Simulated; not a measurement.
Here is a calculation.

Contents of input.yaml:

```yaml
crystal:
  lattice:
    - [4.208933, 0.0, 0.0]
    - [0.0, 4.208933, 0.0]
    - [0.0, 0.0, 4.208933]
  atoms:
    - { symbol: Pb, position: [0.5, 0.5, 0.5] }
    - { symbol: Zr, position: [0.0, 0.0, 0.0] }
    - { symbol: O, position: [0.0, 0.5, 0.0] }
    - { symbol: O, position: [0.0, 0.0, 0.5] }
    - { symbol: O, position: [0.5, 0.0, 0.0] }
hamiltonian:
  xc: pbesol
  pseudopotentials: { kind: paw }
kpoints:
  mp_grid: { grid: [6, 6, 6] }
scf:
  occupations: { method: fermi_dirac, width: 0.05 }
output:
  forces: true
  stress: true
  eigenvalues: true
relax:
  f_tol: 0.01
  max_steps: 40
  cell: { stress_tol: 0.05 }
```

Potentials or basis: built-in PAW.

The run is started by

```sh
$ dft run input.yaml --threads 2 --pin off --max-ram 5632MiB --backend cpu --events-out ev --progress --plain --runs-dir out
```

Problem. What does it give for the band gap on the k mesh?

Solution. 2.34 eV, indirect (least direct gap 2.36 eV).

Problem. Estimate the relaxed volume.

Solution. 14.20 Å³/atom.

Problem. Predict the relaxed cell.

Solution. a = 4.141 Å, b = 4.141 Å, c = 4.141 Å, α = 90.00°, β = 90.00°, γ = 90.00°.

Problem. Estimate the space group after relaxing (to 0.05 Å).

Solution. Pm-3m (No. 221).

Step by step:
| step | energy change (eV) | largest force (eV/Å) | volume (Å³) |
| --- | --- | --- | --- |
| 1 | 0.0000 | 0.0000 | 74.56 |
| 2 | -0.0773 | 0.0000 | 69.39 |
| 3 | -0.0941 | 0.0000 | 71.25 |
| 4 | -0.0947 | 0.0000 | 71.12 |
| 5 | -0.0858 | 0.0000 | 71.12 |
| 6 | -0.0862 | 0.0000 | 71.02 |
| 7 | -0.0858 | 0.0000 | 71.02 |

Caveat: the plane-wave basis is chosen anew once the cell has moved, so the energies of steps on either side of that aren't comparable; the pressure holds a Pulay correction of +0.6 GPa for the finite cutoff; spin-orbit coupling is left out, which as a rule narrows the gap of such compounds by several tenths of an eV; the PAW data sets come from PBE, with cores solved anew for the run's functional, which leaves a small shift of forces and pressure. A k mesh can miss the band edges.
